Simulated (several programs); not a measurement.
**Many methods on one cell: InGaP2 (R3m)**

InGaP2 (R3m) from a database of computed structures, relaxed with r2SCAN in the unnamed code, was computed with several methods. It is trigonal, R3m (No. 160); a = 4.015 Å, c = 19.755 Å in the conventional setting, 22.98 Å³ an atom. Around In lie 4 P at 2.50–2.55 Å; around Ga lie 4 P at 2.35–2.43 Å; around P lie 1 Ga at 2.35 Å and 3 In at 2.50 Å; around P lie 3 Ga at 2.43 Å and 1 In at 2.55 Å. The values are computed, spin-unpolarised, and not measurements.

```yaml
crystal:
  lattice:
    - [2.00742, 1.15899, 6.58486]
    - [-2.00742, 1.15899, 6.58486]
    - [0.00000, -2.31797, 6.58486]
  atoms:
    - { symbol: In, position: [0.50058, 0.50058, 0.50058] }
    - { symbol: Ga, position: [0.00022, 0.00022, 0.00022] }
    - { symbol: P, position: [0.11932, 0.11932, 0.11932] }
    - { symbol: P, position: [0.62988, 0.62988, 0.62988] }
```

Gaps and times are for a single point on this cell; volume and bulk modulus come from each method's own relaxation or energy curve at fixed shape, which is too stiff where a cell has free coordinates or axes. Times are rough, from shared hosts (Arm Neoverse N1; Arm Neoverse V1). A double dagger marks a value from a curve with shape and coordinates held. PM6 (MOPAC), PM7 (MOPAC), GFN2-xTB (tblite) treat a cluster of cells at its zone centre, which samples few k points: where these miss a band edge, the gap comes out too large for that reason alone. Gaps from k meshes are read at a limited set of points (mesh, symmetry points, PBE's band edges), so each method's own least gap may be somewhat smaller. xTB and the PM methods were fitted mostly to molecules, and can miss a solid's gap by electronvolts. Minimal bases can be far off for gaps. Times of the plane-wave ladder aren't listed, since it ran on unlike processors and cards. GLLB-SC's gap includes the derivative discontinuity. G0W0 is at finite bands, cutoff and mesh. d marks a direct gap, i an indirect one (no mark: not told apart), a dash a value that wasn't computed or didn't pass its checks.

```tsv
method	kind	gap (eV)	own volume (Å³/atom)	bulk modulus (GPa)	atoms computed	processor time
PBEsol	semilocal	–	22.72	–	4	–
light PBE (260 eV and a coarse mesh)	light plane-wave	0.72 d	–	–	4	2.5 s
PM7 (MOPAC)	semi-empirical	6.43	–	–	cluster	–
PBE/single zeta (GPAW)	small basis	0.72 d	–	–	4	–
GFN2-xTB (tblite)	tight binding	1.26	–	–	cluster	–
PBE	semilocal	0.68 d	23.64	67‡	4	–
PM6 (MOPAC)	semi-empirical	6.11	–	–	cluster	–
LDA	semilocal	0.49 d	–	–	4	–
PBE/SZV (CP2K)	small basis	1.09 d	24.73‡	74‡	4	–
r2SCAN	semilocal	1.08 d	22.98	77‡	4	–
PBE/DZVP (CP2K)	small basis	0.64 d	23.84‡	71‡	4	–
PBE+SOC	semilocal	0.65 d	–	–	4	–
GLLB-SC (GPAW)	model potential	1.42	–	–	4	–
G0W0@PBE (140 eV screening cutoff)	many-body	1.31	–	–	4	–
G0W0@r2SCAN (140 eV screening cutoff)	many-body	1.56	–	–	4	–
G0W0@LDA (140 eV screening cutoff)	many-body	1.19	–	–	4	–
```

Against r2SCAN (1.08 eV) and with closed or daggered gaps left aside, the nearest gap at the points sampled is that of PBE/SZV (CP2K) (+0.01 eV) and the farthest that of PM7 (MOPAC) (+5.35 eV). r2SCAN is only a yardstick of convenience: semilocal gaps usually lie below measured ones, which GLLB-SC and hybrids aim to mend.

Volumes against r2SCAN's: PBEsol -1.1 %, PBE +2.9 %.

Runs without a result: GFN1-xTB (tblite) (single point).

Only the rows marked +SOC include spin-orbit coupling.
